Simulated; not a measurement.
TiSi: moving Si off its site

TiSi, Cmmm, a = 3.632 Å, b = 4.235 Å, c = 3.804 Å (as given, not relaxed at this level: -1.9 GPa). The structure is a Materials Project entry; whether it is the stable form wasn't checked. The program: r2SCAN, PAW, 500 eV, Γ-centred 18×18×12 mesh on 2 atoms, Gaussian smearing 0.15 eV; no spin polarisation.

```
CELL_PARAMETERS angstrom
1.81618 -2.11762 0.00000
1.81618 2.11762 0.00000
0.00000 0.00000 3.80393
ATOMIC_POSITIONS crystal
Ti 0.50000 0.50000 0.00000
Si 0.00000 0.00000 0.50000
```

Atom 2 (Si) moves by x along the unit vector (0.000, 0.000, 1.000), with its periodic images; all else is held. y is the free energy of the cell over the start, F the force along the path summed over the moved atoms. Symmetry makes y even in x.

```
 x (Å) y (meV) F (eV/Å)
-0.200        ?         ?
-0.100     41.8      0.84
 0.000      0.0      0.00
 0.050     10.4     -0.42
 0.150     94.6     -1.28
 0.175    129.2     -1.50
```

**Question.** Fit y = c2 x² + c4 x⁴ to the energies of the other rows, give the force constant, and predict energy and force of the missing row.

**Answer.** Least squares on the rows shown. y = 4162.0 x² + 1861.1 x⁴. The force constant is 2 c2 = 8.32 eV/Å² (for all images moving together, not for a lone atom). The force −dy/dx at the missing row is 1.72 eV/Å (computed 1.73). At x = -0.200 the fit asked for gives 169.5 meV. The run gave 169.6 meV, so the fit is 0.1 meV too low, a small miss on the scale of the series.

Run times: 6 of the runs behind this (r2SCAN single point; inputs of 2 atoms) took 48 to 81 s of wall time each (median 60 s), on one thread of Arm Neoverse V1 or Intel Xeon Platinum 8259CL (Skylake/Cascade Lake). Launch command: `dft run input.yaml --threads 1 --pin off --max-ram 2560MiB --backend cpu --events-out ev --progress --plain --runs-dir out`. The hosts were shared, and the program was a development build.
